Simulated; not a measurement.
SnO2: the effect of functional

SnO2:

```
Sn O
1.0
     1.60624    0.92736    4.76837
    -1.60624    0.92736    4.76837
     0.00000   -1.85473    4.76837
Sn O
1 2
Direct
  0.50000 0.50000 0.50000
  0.76283 0.76283 0.76283
  0.23717 0.23717 0.23717
```

Measurements of this composition are mostly on another form, of space group No. 136.

The cell isn't the ideal one: volume scaled by 0.98.

Alike in all runs:

| Property | Result |
| --- | --- |
| Program | unnamed code |
| Task | single point |
| Potentials or basis | all-electron LAPW, scalar-relativistic |
| Cutoff | 358 eV (chosen from the basis error) |
| Basis error allowed | 0.002 eV/atom |
| k mesh | 10 × 10 × 10 |
| Occupations | fermi-dirac, width 0.05 eV |
| Spin | no spin polarisation |

Q: One run gave: gap on the mesh 2.00 eV; pressure -2.4 GPa; largest force 0.19 eV/Å. Which functional did it use?
A. r2SCAN
B. PBEsol
C. LDA

A: B.

```tsv
functional	gap on the mesh (eV)	pressure (GPa)	largest force (eV/Å)
LDA	1.90	-6.5	0.47
PBEsol	2.00	-2.4	0.19
r2SCAN	2.58	-4.3	0.42
```

Caveats: spin-orbit coupling is left out, which moves the levels of the heavy elements.

A k mesh can miss the band edges.

Runs at the PBE level aren't shown here.

Wall time of the runs with 3 atoms in the input: LDA single point, 26 s; PBEsol single point, 28 s; r2SCAN single point, 32 s. They ran on 2 threads of Arm Neoverse V1. The times give a sense of scale, and aren't a controlled comparison. The hosts were shared, and the program was a development build.
